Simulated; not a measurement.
A first try at a series of slab calculations of TiC, space group Fm-3m, using the program's Python interface.

The script reads `tic.cif`:
```cif
data_TiC
_cell_length_a 3.053711
_cell_length_b 3.053711
_cell_length_c 3.053711
_cell_angle_alpha 60.00000
_cell_angle_beta 60.00000
_cell_angle_gamma 60.00000
_symmetry_space_group_name_H-M 'P 1'
_symmetry_Int_Tables_number 1
loop_
_symmetry_equiv_pos_as_xyz
'x, y, z'
loop_
_atom_site_label
_atom_site_type_symbol
_atom_site_fract_x
_atom_site_fract_y
_atom_site_fract_z
Ti1 Ti    0.000000    0.000000    0.000000
C2 C    0.500000    0.500000    0.500000
```

`run_vacuum.py`:
```python
# -*- coding: utf-8 -*-
"""Surface of TiC against the width of the vacuum."""

import dft as az
from ase.build import surface
from ase.io import read
import numpy as np
from tabulate import tabulate

OCCUPATIONS = "fermi_dirac"
KGRID = (6, 6, 1)

atoms = read("tic.cif")
# the plane is named in the basis of this cell
rows = []
for value in [3.0, 4.0, 5.0, 6.5, 8.0]:
    slab = surface(atoms, (1, 1, 1), 3, vacuum=value)
    slab.pbc = True
    base = (
        az.Crystal.from_ase(slab).calculation()
        .basis(38 * az.RY)
        .functional(az.Functional.PBE)
        .occupations(OCCUPATIONS)
        .kpoints(*KGRID)
        .electric_field(axis=3, dipole_correction=True)
    )
    summary = base.run().report
    face = summary["work_function"]
    rows.append((value, len(slab), summary["free_energy_ev"], face["dipole_moment_e_ang"], face.get("phi_plus_ev"), face.get("phi_minus_ev")))

print(tabulate(rows, headers=["vacuum each side (A)", "atoms", "F (eV)", "dipole (e A)", "phi upper (eV)", "phi lower (eV)"], floatfmt=".4f", missingval="-"))
```

```console
$ python run_vacuum.py
Traceback (most recent call last):
  File "run_vacuum.py", line 21, in <module>
    .basis(38 * az.RY)
                ^^^^^
  ...
dft.errors.NameNotExported: module 'dft' has no attribute 'RY'. Did you mean: 'Ry'?
```
(Library frames cut from the traceback.)

Why does it end like this?

The fault: the package has no unit of that spelling. Mended:

```diff
--- before
+++ after
@@ -20,3 +20,3 @@
         az.Crystal.from_ase(slab).calculation()
-        .basis(38 * az.RY)
+        .basis(38 * az.Ry)
         .functional(az.Functional.PBE)
```

With that change:

```console
$ python run_vacuum.py
RunWarning: efield: at this solve's end the planar-averaged density reaches 4.20e-2 e/Å³ inside the ramp window [0.8683, 0.1317] (bound 1e-5 e/Å³); the window's nearer edge stands 1.39 Å from this solve's nearest atom along the axis. Its work functions, free [...]
  vacuum each side (A)    atoms      F (eV)    dipole (e A)    phi upper (eV)    phi lower (eV)
----------------------  -------  ----------  --------------  ----------------  ----------------
                3.0000        6  -8250.9802         -0.1324            6.6813            3.3487
                4.0000        6  -8251.0018         -0.1027            6.6666            4.2752
                5.0000        6  -8251.0042         -0.0968            6.6447            4.4612
                6.5000        6  -8251.0045         -0.0958            6.6403            4.4929
                8.0000        6  -8251.0045         -0.0959            6.6420            4.4924
```
(Warnings from the package without file and line, shortened, repeats left out.)

Caveats:
- Absolute energies stand on the zero of these potentials, so only differences at equal settings mean something. A total without «per atom» is that of the cell as typed.
- The density doesn't vanish in the vacuum (a short gap or a low cutoff), which blurs the vacuum level.
- For a metal this k-point mesh is coarse: on a finer one energies can move by several to tens of meV an atom and pressures by half a GPa or more, differences at one mesh by less.
- Of the deposited cell: the entry's cell lengths or inner coordinates differ somewhat from later room-temperature determinations.
- The structure is a deposited one; some such entries were measured under pressure or heat, so a shift against it needn't be the functional's error alone.
- The slabs are thin, unrelaxed cuts of the structure as given, on a modest mesh, so the surface energy isn't converged; Miller indices refer to the cell as typed, and unlike faces give only a mean.
- Timing: 13 s on 1 thread of Arm Neoverse V2 (shared host), peak memory 0.49 GiB.

(A comment or docstring line of the script was reworded after the run, the code is as it ran; lines on the test bed's own set-up are left out of the output.)
